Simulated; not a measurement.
## Does relaxation matter for the field gradients of ZrO2 with an O vacancy?

Start: a supercell of ZrO2 (space group P4_2/nmc) built from a Materials Project structure (computed, not necessarily an observed phase), with all atoms left at the host's positions.

```cif
data_Zr8O15
_symmetry_space_group_name_H-M 'Imm2'
_symmetry_Int_Tables_number 44
_cell_length_a 7.2003
_cell_length_b 7.2003
_cell_length_c 10.4503
_cell_angle_alpha 90.000
_cell_angle_beta 90.000
_cell_angle_gamma 90.000
loop_
_atom_site_label
_atom_site_type_symbol
_atom_site_symmetry_multiplicity
_atom_site_Wyckoff_symbol
_atom_site_fract_x
_atom_site_fract_y
_atom_site_fract_z
Zr1 Zr 4 c 0.7500 0.0000 0.2500
Zr2 Zr 4 c 0.7500 0.0000 0.7500
Zr5 Zr 4 d 0.5000 0.2500 0.5000
Zr6 Zr 4 d 0.5000 0.2500 0.0000
O9 O 2 b 0.5000 0.0000 0.9009
O10 O 2 a 0.0000 0.0000 0.4009
O11 O 2 a 0.5000 0.5000 0.4009
O12 O 2 b 0.5000 0.0000 0.6509
O13 O 2 b 0.0000 0.5000 0.6509
O14 O 2 a 0.5000 0.5000 0.1509
O15 O 2 a 0.5000 0.5000 0.6509
O16 O 8 e 0.7500 0.2500 0.5991
O20 O 8 e 0.7500 0.2500 0.3491
```

One atom of each set is listed; the run and its k-mesh use a cell of 23 atoms with edges of 7.30, 7.30, 7.30 Å.

The numbers come from a DFT calculation (PBE, plane waves and PAW, scalar-relativistic, 420 eV cutoff, Γ-centred 4×4×4 k-points, Fermi–Dirac smearing 0.01 eV, cell charge +2).

The largest force at the start is 3.7 eV/Å. Relaxing the ions at fixed cell moves them by 0.275 Å at most (atom 20, O) and 0.151 Å rms. End positions:

Zr1 (0.7571, 0.0000, 0.2435)
Zr2 (0.7545, 0.0000, 0.7484)
Zr5 (0.5000, 0.2649, 0.5052)
Zr6 (0.5000, 0.2556, 0.0033)
O9 (0.5000, 0.0000, 0.8914)
O10 (0.0000, 0.0000, 0.3898)
O11 (0.5000, 0.5000, 0.3904)
O12 (0.5000, 0.0000, 0.6289)
O13 (0.0000, 0.5000, 0.6588)
O14 (0.5000, 0.5000, 0.1422)
O15 (0.5000, 0.5000, 0.6337)
O16 (0.7522, 0.2494, 0.6075)
O20 (0.7196, 0.2310, 0.3584)

```
site  moved (Å)   first shell before    first shell after  V_zz before (10²¹ V/m²)  η before
 Zr1      0.085   7 O at 2.08–2.39 Å   7 O at 2.05–2.32 Å                    11.75      0.26
 Zr2      0.037   8 O at 2.08–2.39 Å   8 O at 2.09–2.36 Å                     4.96      0.28
 Zr5      0.120   7 O at 2.08–2.39 Å   7 O at 2.07–2.30 Å                    19.37      0.39
 Zr6      0.053   8 O at 2.08–2.39 Å   8 O at 2.09–2.53 Å                     5.73      0.18
  O9      0.100  4 Zr at 2.08–2.39 Å  4 Zr at 2.18–2.36 Å                    -0.61      0.82
 O10      0.116  4 Zr at 2.08–2.39 Å  4 Zr at 2.12–2.32 Å                     1.06      0.61
 O11      0.110  4 Zr at 2.08–2.39 Å  4 Zr at 2.07–2.31 Å                    -0.22      0.01
 O12      0.229  4 Zr at 2.08–2.39 Å  4 Zr at 2.22–2.30 Å                     3.67      0.32
 O13      0.083  4 Zr at 2.08–2.39 Å  4 Zr at 2.05–2.46 Å                     2.99      0.43
 O14      0.091  4 Zr at 2.08–2.39 Å  4 Zr at 2.09–2.28 Å                     0.84      0.38
 O15      0.180  4 Zr at 2.08–2.39 Å  4 Zr at 2.09–2.16 Å                     0.37      0.36
 O16      0.089  4 Zr at 2.08–2.39 Å  4 Zr at 2.09–2.32 Å                     1.04      0.57
 O20      0.275  4 Zr at 2.08–2.39 Å  4 Zr at 2.07–2.53 Å                     4.22      0.14
```

(1) How do the gradients change?

Answers

(1) 

```
site  V_zz after  η after  change of V_zz
 Zr1        3.76     0.42           -7.99
 Zr2       -3.42     0.66               –
 Zr5       13.98     0.10           -5.39
 Zr6        2.87     0.22           -2.86
  O9        0.42     0.66               –
 O10       -1.28     0.65           -2.34
 O11       -2.56     0.57           -2.34
 O12        3.37     0.17           -0.30
 O13        2.23     0.18           -0.76
 O14       -0.70     0.12               –
 O15       -0.96     0.07               –
 O16       -1.49     0.64               –
 O20        3.23     0.13           -0.99
```

The largest change of V_zz along a kept axis is on Zr1, from 11.75 to 3.76. Small gradients that grow severalfold: O11 (-0.22 to -2.56). In per cent, |V_zz| changes by -68 to -28 on Zr, -26 to -8 on O (all sites that start above 0.5, bar those whose gradient vanishes or changes sign or whose main axis turns by over 40°). Where |V_zz| stays above 0.1 and the axes keep their order, η moves most on O11, from 0.01 to 0.57. On Zr6, O20, O10 V_xx and V_yy change places (or their axes turn by over 50°), so the two values of η hide a larger change. V_zz changes sign on O10 (same axis). On Zr2, O16, O14, O9, O15 the largest principal value lies along another axis in the second run, so the two V_zz can't be compared directly. The host's own positions weren't relaxed first, so part of the change far from the defect can be the host's relaxation.

The defect repeats with the cell of 23 atoms, so it feels its images: sites between two images don't show the values beside a lone defect, and zeros or small values of η there can come from the images' arrangement. O and Zr carry a gradient in the pure host already, so the values there aren't the defect's effect alone. A uniform background compensates the cell's charge. Without spin–orbit coupling (the program notes it for Zr) the gradients can shift by some per cent, and by up to a factor of two, as the program warns.
Before: The cell keeps the host's lattice, where the PBE pressure is 7 GPa (in a charged cell this depends on the convention for the mean potential). The neighbours have not yet relaxed around the defect (largest force 3.7 eV/Å), so the values at and beside it are those of a strained start, not of the defect in a real crystal.

Timing: of two timed runs behind this (inputs of 23 atoms), the shorter took 98 s of wall time and the longer 6.5 min, on one thread of Arm Neoverse V1. Launch command: `dft run input.yaml --threads 1 --pin off --max-ram 3072MiB --backend cpu --events-out ev --progress --plain --runs-dir out`. The machines were shared, so the times are rough. The program was a development build.
